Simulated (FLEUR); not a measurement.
**NiO2 under changes of volume**

One of the cells (10.443 Å³/atom); the others are scaled copies at fixed shape and fractional positions:

```
CELL_PARAMETERS angstrom
2.79878 0.00000 0.00000
-1.39939 2.42382 0.00000
0.00000 0.00000 4.61827
ATOMIC_POSITIONS crystal
Ni 0.00000 0.00000 0.50000
O 0.33333 0.66667 0.29396
O 0.66667 0.33333 0.70604
```

The cell comes from a database or a generator and needn't be the stable form of this composition.

* Program: FLEUR MaX-R8.1 (later development tree)
* Functional: LDA
* Potentials or basis: all-electron
* Basis: FLAPW
* Kmax: 5.44 1/bohr
* k mesh: 11 × 11 × 6
* Occupations: fermi-dirac, width 0.05 eV
* Spin: collinear spin, ferromagnetic start
* Starting moments: [1.0, 0.0, 0.0] μB

| volume (Å³/atom) | energy over the lowest point (meV/atom) | gap on the mesh (eV) |
| --- | --- | --- |
| 9.816 | 0.00 | 0.89 |
| 10.025 | 1.38 | 0.86 |
| 10.443 | 20.48 | 0.82 |
| 10.861 | 57.89 | 0.78 |
| 11.070 | ? | ? |

Question: What does the run at 11.070 Å³/atom give?

Answer: Energy over the lowest point 82.12 meV/atom; gap on the mesh 0.76 eV.

Worked out: A Birch-Murnaghan fit of order 2 (a polynomial in V^(-2/3)) to the other rows has its minimum at 9.87 Å³/atom with B0 = V·E''(V) = 220 GPa at fixed shape and positions, which overstates the stiffness. It gives 82.35 meV/atom at 11.070 Å³/atom, against the run's 82.12. A straight line through the other rows of the gap, of slope -1.07 eV per unit of ln V, extrapolates to 0.76 eV, against the run's 0.76.

Energies are extrapolated to zero smearing.

Caveats: an odd mesh through Γ misses points on the zone boundary, where band edges often lie.

Timing: 5 timed runs behind this (LDA equation of state; inputs of 3 atoms) took 7.5 to 9.6 min of wall time each (median 7.9 min), on one thread of Arm Neoverse V2. Launch command: `inpgen -f crystal.txt -profile fastHighL; fleur_MPI`. The hosts were shared with other jobs.
